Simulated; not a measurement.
**Sensitivity of the gradients in Al2Si2H4O9 to the input**

This input was run with an electronic-structure code:

```yaml
crystal:
  lattice:
    - [4.524838, -2.61634, 0.0]
    - [4.524838, 2.61634, 0.0]
    - [-2.385638, 0.0, 14.711055]
  atoms:
    - { symbol: Al, position: [0.266863, 0.398761, 0.502004] }
    - { symbol: Al, position: [0.398761, 0.266863, 0.002004] }
    - { symbol: Al, position: [0.599515, 0.73722, 0.502148] }
    - { symbol: Al, position: [0.73722, 0.599515, 0.002148] }
    - { symbol: Si, position: [0.345572, 0.783162, 0.688547] }
    - { symbol: Si, position: [0.783162, 0.345572, 0.188547] }
    - { symbol: Si, position: [0.002258, 0.469772, 0.689572] }
    - { symbol: Si, position: [0.469772, 0.002258, 0.189572] }
    - { symbol: H, position: [0.743803, 0.097617, 0.588563] }
    - { symbol: H, position: [0.097617, 0.743803, 0.088563] }
    - { symbol: H, position: [0.028545, 0.18682, 0.883832] }
    - { symbol: H, position: [0.18682, 0.028545, 0.383832] }
    - { symbol: H, position: [0.686837, 0.89229, 0.873078] }
    - { symbol: H, position: [0.89229, 0.686837, 0.373078] }
    - { symbol: H, position: [0.346796, 0.581187, 0.878263] }
    - { symbol: H, position: [0.581187, 0.346796, 0.378263] }
    - { symbol: O, position: [0.138063, 0.134121, 0.719893] }
    - { symbol: O, position: [0.134121, 0.138063, 0.219893] }
    - { symbol: O, position: [0.683731, 0.675507, 0.735125] }
    - { symbol: O, position: [0.675507, 0.683731, 0.235125] }
    - { symbol: O, position: [0.216501, 0.607736, 0.736123] }
    - { symbol: O, position: [0.607736, 0.216501, 0.236123] }
    - { symbol: O, position: [0.342001, 0.704392, 0.579381] }
    - { symbol: O, position: [0.704392, 0.342001, 0.079381] }
    - { symbol: O, position: [0.955593, 0.479896, 0.579794] }
    - { symbol: O, position: [0.479896, 0.955593, 0.079794] }
    - { symbol: O, position: [0.56046, 0.089406, 0.576564] }
    - { symbol: O, position: [0.089406, 0.56046, 0.076564] }
    - { symbol: O, position: [0.306286, 0.049277, 0.436819] }
    - { symbol: O, position: [0.049277, 0.306286, 0.936819] }
    - { symbol: O, position: [0.917706, 0.66166, 0.437778] }
    - { symbol: O, position: [0.66166, 0.917706, 0.937778] }
    - { symbol: O, position: [0.527268, 0.440776, 0.438817] }
    - { symbol: O, position: [0.440776, 0.527268, 0.938817] }
kpoints:
  mp_grid: { grid: [5, 5, 2] }
scf:
  occupations: { method: fermi_dirac, width: 0.02 }
hamiltonian:
  xc: revpbe
  pseudopotentials: { kind: paw }
output:
  forces: true
  stress: true
  populations: true
  efg:
    quadrupole_moments_barn: { Al: 0.1466, H: 0.00285783, O: -0.02558 }
    contact_densities: true
  write_density: true
  write_potential: true
  elf: true
  volumetric_format: npy
accuracy: medium
```

It converged. Of its output the block on the nuclei alone is shown, without the SCF iterations, energies, forces and stress (one atom of each set, the first 14 sets):

```
--- PAW observables at the nuclei: V_zz in 10²¹ V/m², potentials from the cell's mean, atoms counted from 1 ---
  atom   1  Al V_zz =    -0.804979   η = 0.9001   by run symmetry: allowed   C_q = -2.8535 MHz
            electrostatic potential = -1225.273673 V   contact ρ = 10086.061439 e/Å³
  atom   3  Al V_zz =    -0.580281   η = 0.5989   by run symmetry: allowed   C_q = -2.0570 MHz
            electrostatic potential = -1225.300705 V   contact ρ = 10086.069120 e/Å³
  atom   5  Si V_zz =    -1.269285   η = 0.7501   by run symmetry: allowed
            electrostatic potential = -1354.235018 V   contact ρ = 12811.813932 e/Å³
  atom   7  Si V_zz =    -0.929450   η = 0.8466   by run symmetry: allowed
            electrostatic potential = -1354.219036 V   contact ρ = 12811.798895 e/Å³
  atom   9  H  V_zz =    +4.254624   η = 0.0541   by run symmetry: allowed   C_q = +0.2940 MHz
            electrostatic potential = -37.331190 V   contact ρ = 3.093212 e/Å³
  atom  11  H  V_zz =    +4.438530   η = 0.0635   by run symmetry: allowed   C_q = +0.3067 MHz
            electrostatic potential = -37.355708 V   contact ρ = 3.094862 e/Å³
  atom  13  H  V_zz =    +4.099646   η = 0.0544   by run symmetry: allowed   C_q = +0.2833 MHz
            electrostatic potential = -37.268732 V   contact ρ = 3.025900 e/Å³
  atom  15  H  V_zz =    +4.093384   η = 0.0699   by run symmetry: allowed   C_q = +0.2829 MHz
            electrostatic potential = -37.312114 V   contact ρ = 3.023116 e/Å³
  atom  17  O  V_zz =    +9.448816   η = 0.1807   by run symmetry: allowed   C_q = -5.8443 MHz
            electrostatic potential = -618.489510 V   contact ρ = 2156.929443 e/Å³
  atom  19  O  V_zz =    +8.494225   η = 0.5391   by run symmetry: allowed   C_q = -5.2539 MHz
            electrostatic potential = -618.545459 V   contact ρ = 2157.511391 e/Å³
  atom  21  O  V_zz =    +8.400052   η = 0.5942   by run symmetry: allowed   C_q = -5.1956 MHz
            electrostatic potential = -618.499108 V   contact ρ = 2157.511053 e/Å³
  atom  23  O  V_zz =    +5.939771   η = 0.9856   by run symmetry: allowed   C_q = -3.6739 MHz
            electrostatic potential = -619.248926 V   contact ρ = 2157.901850 e/Å³
  atom  25  O  V_zz =    -5.979300   η = 0.9742   by run symmetry: allowed   C_q = +3.6983 MHz
            electrostatic potential = -619.230782 V   contact ρ = 2157.852496 e/Å³
  atom  27  O  V_zz =   +12.578020   η = 0.5078   by run symmetry: allowed   C_q = -7.7798 MHz
            electrostatic potential = -619.275355 V   contact ρ = 2157.886612 e/Å³
```

Problem. Can these gradients be trusted, and how do they compare with a run on standard settings?

Solution. They agree with the standard run. Against the standard input the change is `hamiltonian.xc`: pbe → revpbe; `accuracy`: not typed → medium. A site carries the number of its first atom; V_zz in 10²¹ V/m².

| site | V_zz standard | η standard | V_zz here | η here |
| --- | --- | --- | --- | --- |
| Al1 | -0.81 | 0.90 | -0.80 | 0.90 |
| Al3 | -0.58 | 0.60 | -0.58 | 0.60 |
| Si5 | -1.27 | 0.74 | -1.27 | 0.75 |
| Si7 | -0.94 | 0.84 | -0.93 | 0.85 |
| H11 | 4.44 | 0.06 | 4.44 | 0.06 |
| H15 | 4.09 | 0.07 | 4.09 | 0.07 |
| O17 | 9.36 | 0.18 | 9.45 | 0.18 |
| O21 | 8.33 | 0.60 | 8.40 | 0.59 |
| O27 | 12.35 | 0.51 | 12.58 | 0.51 |
| O29 | 13.06 | 0.62 | 13.33 | 0.62 |
| O31 | 12.83 | 0.63 | 13.08 | 0.62 |
| O33 | 12.63 | 0.67 | 12.88 | 0.67 |

The largest change of V_zz is on O29, from 13.06 to 13.33. In per cent, |V_zz| changes by -1 on Al, -1 to 0 on Si, 0 on H, +1 to +2 on O (all sites that start above 0.5). The table leaves out 5 of the 17 sites, with |V_zz| up to 8.50; their tensors move by 0.08 at most along any direction. The statements above cover all sites. At these positions the changed run has forces up to 0.5 eV/Å, so its atoms aren't at their own equilibrium. SCF iterations: 8 and 8.

On the reference run: The largest force is 0.3 eV/Å, so the atoms aren't at the calculated equilibrium and relaxing them would move these values.

Of two timed runs behind this (inputs of 34 atoms), the shorter took 41 s of wall time and the longer 45 s, on one thread of AMD EPYC 9R45 (Zen 5). Launch command: `dft run input.yaml --threads 1 --pin off --max-ram 2560MiB --backend cpu --events-out ev --progress --plain --runs-dir out`. The hosts were shared, so the times are rough. The program was a development build.
